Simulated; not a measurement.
A sound run on HfCo (Pm-3m), field of 1000 T on the spins (DFT, PBE, PAW with the program's default frozen-core files, scalar-relativistic):

```yaml
crystal:
  lattice:
    - [3.164, 0.0, 0.0]
    - [0.0, 3.164, 0.0]
    - [0.0, 0.0, 3.164]
  atoms:
    - { symbol: Hf, position: [0.5, 0.5, 0.5] }
    - { symbol: Co, position: [0.0, 0.0, 0.0], spin: 1.1 }
magnetization:
  spin_polarized: true
  magnetic_field: 1000
kpoints:
  mp_grid: { grid: [9, 9, 9] }
scf:
  occupations: { method: fermi_dirac, width: 0.05 }
  convergence: { dr2_threshold: 1.0e-10 }
  lower_state_search: "off"
hamiltonian:
  xc: pbe
  pseudopotentials: { kind: paw }
output:
  forces: true
  stress: true
  eigenvalues: true
```

It converged in 25 iterations. Site moments (μB): Hf1 -0.04, Co2 1.09. Cell moment 0.97 μB. Pressure 0.93 GPa.

The input is then changed, output keys apart:

```diff
+  hubbard: { sites: [{ species: Co, l: d, u_eff: 2.0 }], double_counting: amf }
```

What happens?

The calculation finished and met its thresholds. Free energy -20848.6077 eV against -20848.3328 eV (not comparable, since the functional, the files or the filling changed), cell moment 1.05 μB, pressure 3.51 GPa.
```
Hf: projections on atomic orbitals take those of the free atom [Kr 4d10] 4f14 5s2 5p6 5d2 6s2, of charge +0.00 (hamiltonian.pseudopotentials.projection_atoms); the dataset's partial waves leave at most 4.9e-5 of an orbital's norm unspanned inside its sphere
Co: projections on atomic orbitals take those of the free atom [Ne] 3s2 3p6 3d7 4s2, of charge +0.00 (hamiltonian.pseudopotentials.projection_atoms); the dataset's partial waves leave at most 1.4e-6 of an orbital's norm unspanned inside its sphere
Engine: dft
Pseudopotentials: kind: paw
Pseudopotential: Hf, paw, valence charge 26, recommended cutoff 420 eV (normal), Hf.paw
Pseudopotential: Co, paw, valence charge 17, recommended cutoff 420 eV (normal), Co.paw
Functional definition: PBE
  parameter kappa = 0.804
  parameter beta = 0.06672455060314922
  exchange = pbe_x(kappa = kappa, mu = beta*pi^2/3)
  correlation = pbe_c(beta = beta)
Crystal: 2 atoms, lattice volume = 31.674 Å³
Basis set: ecut = 420 eV, 619 PW (Γ), exchange–correlation on 48×48×48 points (8 copies of the dense FFT grid, shifted against one another)
Bands: 27, of which v1, the nominal top of the filled ones, is band 22 counted from 1 (21 counted from 0)
Symmetry: 48 space group operations
Space group: Pm-3m (ITA 221), of the structure as read, at distance tolerance 3.2e-5 Å
[...]
DFT+U double counting: amf (around mean field; hamiltonian.hubbard.double_counting)
--- Forces (eV/Å), atoms counted from 1 ---
  atom   1  Hf     0.00000000    -0.00000000     0.00000000
  atom   2  Co    -0.00000000     0.00000000    -0.00000000
  max |Σ_I F_I| component: 3.05e-29 eV/Å
--- Stress (GPa, compression-positive) ---
        3.505144      -0.000000       0.000000
        0.000000       3.505144       0.000000
        0.000000       0.000000       3.505144
  P = ⅓ Tr σ = 3.5051 GPa (35.051 kbar)
--- Band table (eV; the first three rows and the last of 70) ---
  k-point 0 ↑: bands = ["-75.3677", "-41.2704", "-38.6332", "-38.6332", "-38.6332", "-9.7580", "-9.7580", "-9.7580", "8.7829", "8.7829", "8.7829", "8.7966", "8.7966", "8.7966", "8.8088", "12.3850", "16.2149", "16.2149", "18.5657", "18.5657", "18.5657", "21.1420", "21.1420", "25.8184", "25.8184", "25.8184", "28.3098"]
  k-point 1 ↑: bands = ["-75.3677", "-41.2683", "-38.6340", "-38.6331", "-38.6331", "-9.8141", "-9.7538", "-9.7538", "8.7803", "8.7845", "8.7845", "8.7908", "8.7981", "8.7981", "8.8072", "12.6447", "16.3092", "16.3349", "18.5548", "18.5548", "18.5970", "21.0474", "21.1796", "24.9383", "24.9383", "25.7771", "27.5524"]
  k-point 2 ↑: bands = ["-75.3676", "-41.2630", "-38.6360", "-38.6328", "-38.6328", "-9.9538", "-9.7431", "-9.7431", "8.7739", "8.7769", "8.7868", "8.7868", "8.8033", "8.8041", "8.8041", "13.3768", "16.5707", "16.6186", "18.5326", "18.5326", "18.6779", "20.7812", "21.0693", "23.6650", "23.6650", "25.6705", "26.4662"]
  k-point 34 ↓: bands = ["-73.7479", "-41.1344", "-37.0563", "-37.0563", "-37.0563", "-10.0429", "-10.0424", "-10.0424", "8.8789", "8.8791", "8.8791", "8.8870", "8.9165", "8.9165", "8.9172", "17.8684", "18.1337", "18.1337", "18.3889", "18.4233", "18.4233", "21.5538", "21.5538", "25.9300", "26.5119", "26.5119", "27.5226"]
Occupation matrices written to <dir>
```

Of two timed runs behind this (inputs of 2 atoms), the shorter took 6.7 s of wall time and the longer 7.8 s, on one thread of Arm Neoverse V2. Launch command: `dft run input.yaml --threads 1 --pin off --max-ram 3072MiB --backend cpu --events-out ev --progress --plain --runs-dir out`. The hosts were shared, and the program was a development build.
